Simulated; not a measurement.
Write the native input for the program that does the following.

```
Task                : single point
Functional          : PBEsol
Potentials or basis : built-in PAW
Cutoff              : 420 eV (not typed: the program's choice for these potentials)
k mesh              : 9 × 9 × 9
Occupations         : fermi-dirac, width 0.05 eV
Spin                : collinear spin, random start
Starting moments    : [-0.66, -0.64, 0.34, 0.0, 0.0] μB
```

The system is YbGe2Ru2.

```
Yb Ru Ge
1.0
    -2.10150    2.10150    4.88150
     2.10150   -2.10150    4.88150
     2.10150    2.10150   -4.88150
Yb Ru Ge
1 2 2
Direct
  0.00000 0.00000 0.00000
  0.25000 0.75000 0.50000
  0.75000 0.25000 0.50000
  0.62500 0.62500 0.00000
  0.37500 0.37500 0.00000
```

One way to write it, as run:

input.yaml

```yaml
crystal:
  lattice:
    - [-2.1015, 2.1015, 4.8815]
    - [2.1015, -2.1015, 4.8815]
    - [2.1015, 2.1015, -4.8815]
  atoms:
    - { symbol: Yb, position: [0.0, 0.0, 0.0], spin: -0.66 }
    - { symbol: Ru, position: [0.25, 0.75, 0.5], spin: -0.64 }
    - { symbol: Ru, position: [0.75, 0.25, 0.5], spin: 0.34 }
    - { symbol: Ge, position: [0.625, 0.625, 0.0] }
    - { symbol: Ge, position: [0.375, 0.375, 0.0] }
hamiltonian:
  xc: pbesol
  pseudopotentials: { kind: paw }
magnetization:
  spin_polarized: true
kpoints:
  mp_grid: { grid: [9, 9, 9] }
scf:
  occupations: { method: fermi_dirac, width: 0.05 }
output:
  forces: true
  stress: true
  eigenvalues: true
```

Potentials or basis: built-in PAW.

Launch:

```sh
$ dft run input.yaml --threads 2 --pin off --max-ram 5632MiB --backend cpu --events-out ev --progress --plain --runs-dir out
```

Results of the run:

* Pressure: -0.4 GPa
* Largest force: 0.801 eV/Å
* Band gap on the k mesh: none (metal or under the smearing width)
* Net moment: 0.00 μB per cell
* Absolute moment: 0.00 μB per cell

Caveat: spin-orbit coupling is left out, which moves the levels of the heavy elements; the cell's inner coordinates are idealised or old, which leaves forces on the atoms; without U or exact exchange the f levels are misplaced, which can close gaps and shift moments and volumes; the PAW data sets come from PBE, with cores solved anew for the run's functional, which leaves a small shift of forces and pressure; the starting moments weren't kept.

Wall time 7.6 min on 2 threads of Arm Neoverse N1, with other jobs on the host, peak memory 0.94 GiB.
